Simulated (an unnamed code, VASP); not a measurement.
## Two plane-wave programs on CdTe

```
Cd Te
1.0
     4.62467    0.00000    0.00000
    -2.31233    4.00508    0.00000
     0.00000    0.00000   10.49998
Cd Te
3 3
Direct
  0.00000 0.49363 0.66667
  0.50637 0.50637 0.00000
  0.49363 0.00000 0.33333
  0.00000 0.49712 0.16667
  0.50288 0.50288 0.50000
  0.49712 0.00000 0.83333
```

Alike in both runs: functional PBE; k mesh 6 × 6 × 2; occupations gaussian, width 0.05 eV; no spin polarisation.

The unnamed code relaxed the structure, and its values are those at the end. VASP's run is a single point on that final structure, the one shown.

```csv
,VASP,unnamed code
version,VASP 6.6.1,unnamed code
potentials or method,"VASP PAW PBE potentials, release 64 (Cd, Te)","scalar-relativistic, plane waves, PAW"
plane-wave cutoff (eV),520,420
valence electrons in the cell,54,108
```

The unnamed code gave:

```
gap on the k mesh at the Fermi level (eV) : none
pressure (GPa)                            : -0.2
```

Estimate VASP's values.

gap on the k mesh at the Fermi level (eV): none; pressure (GPa): 0.0.

A gap of «none» marks a metal or a gap that the smearing closes. The two sets of potentials don't hold the same shells in valence.

Spin-orbit coupling is left out, which matters for the levels of Te.

Time and hardware:

|  | unnamed code | VASP |
| --- | --- | --- |
| wall time | 6.4 s | not given |
| run on | 4 threads | 1 core |
| processor | Arm Neoverse V2 | Intel Xeon Platinum 8488C (Sapphire Rapids) |
| launch command | `dft run input.yaml --threads 4 --pin off --max-ram 10240MiB --backend cpu --events-out ev --progress --plain --runs-dir out` | `mpirun -np 1 vasp_std > vasp.out` |

Each time is that of a single run on a host shared with other jobs, which can slow it. The unnamed code's time covers its whole relaxation, of 2 steps. The unnamed code was a development build.
